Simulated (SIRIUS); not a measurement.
ZrB: equation of state with PBE

ZrB:

```
Zr B
1.0
     0.00000    2.32500    2.32500
     2.32500    0.00000    2.32500
     2.32500    2.32500    0.00000
Zr B
1 1
Direct
  0.00000 0.00000 0.00000
  0.50000 0.50000 0.50000
```

```
Program                                     : SIRIUS 7.12.0
Task                                        : equation of state
Functional                                  : PBE
Potentials or basis                         : all-electron FP-LAPW
Cutoff                                      : 194 eV
Basis                                       : apw+lo standard
k mesh                                      : 10 × 10 × 10
Occupations                                 : fermi-dirac, width 0.05 eV
Spin                                        : no spin polarisation
Muffin tin radii                            : B 1.72, Zr 2.51 bohr
Basis cutoff (gk_cutoff)                    : 3.78 1/bohr
Cutoff of density and potential (pw_cutoff) : 20 1/bohr
lmax of the basis                           : 11
lmax of density and potential               : 8
Valence relativity                          : iora
Core states                                 : B 1s, Zr 1s2s2p3s3p3d
Local orbitals (radial functions)           : B 10, Zr 13
Smallest sphere radius times basis cutoff   : 6.5
```

```yaml
Equilibrium_volume: outside the volumes run
```

Energy against volume, from the lowest point:
| volume (Å³/atom) | energy (meV/atom) |
| --- | --- |
| 11.814 | 332.95 |
| 12.065 | 253.82 |
| 12.317 | 185.14 |
| 12.568 | 126.25 |
| 12.819 | 76.22 |
| 13.071 | 34.33 |
| 13.322 | 0.00 |

All runs of the series together: 4.2 min on 1 thread of Arm Neoverse V2, on a shared host.

Caveat: the minimum lies near or beyond the end of the volumes run.
